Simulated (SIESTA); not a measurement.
SiO2:

```
Si O
1.0
     5.06907    0.00000    0.00000
    -2.53454    4.38995    0.00000
     0.00000    0.00000    8.55849
Si O
4 8
Direct
  0.33333 0.66667 0.43713
  0.33333 0.66667 0.06287
  0.66667 0.33333 0.56287
  0.66667 0.33333 0.93713
  0.42126 0.00000 0.00000
  0.33333 0.66667 0.25000
  0.66667 0.33333 0.75000
  0.00000 0.57874 0.50000
  0.57874 0.57874 0.00000
  0.57874 0.00000 0.50000
  0.42126 0.42126 0.50000
  0.00000 0.42126 0.00000
```

The cell comes from a database or a generator and needn't be the stable form of this composition.

Base run:

- Program: SIESTA 5.4.2
- Functional: LDA
- Potentials or basis: PseudoDojo 0.4 standard (LDA files)
- Basis: DZP (energy shift 0.003 Ry)
- Grid cutoff: 800 Ry
- Energy shift: 0.003 Ry
- k mesh: 6 × 6 × 3
- Occupations: fermi-dirac, width 0.05 eV
- Spin: no spin polarisation

Its results: band gap on the k mesh 6.41 eV, indirect (least direct gap 6.43 eV); pressure 0.4 GPa; largest force 0.202 eV/Å.

Q: The run is repeated on the same cell with these changes: functional from LDA to PBEsol; potentials or basis from PseudoDojo 0.4 standard (LDA files) to PseudoDojo 0.4 standard (PBEsol files). What comes out?

A: Band gap on the k mesh 6.50 eV, indirect (least direct gap 6.53 eV); pressure 4.5 GPa; largest force 0.450 eV/Å.

Caveats: the basis of atomic orbitals isn't converged, which shifts pressures, moduli and gaps.

A k mesh can miss the band edges.

Wall-clock times with 12 atoms in the input: LDA band structure, 7.5 min; PBEsol band structure, 7.5 min. They ran on one thread of Intel Xeon at 2.5 GHz (Skylake/Cascade Lake). Launch command: `siesta SiO2.fdf > SiO2.out 2>&1`. The times give a sense of scale, and aren't a controlled comparison. The hosts were shared with other jobs, which can slow a run.
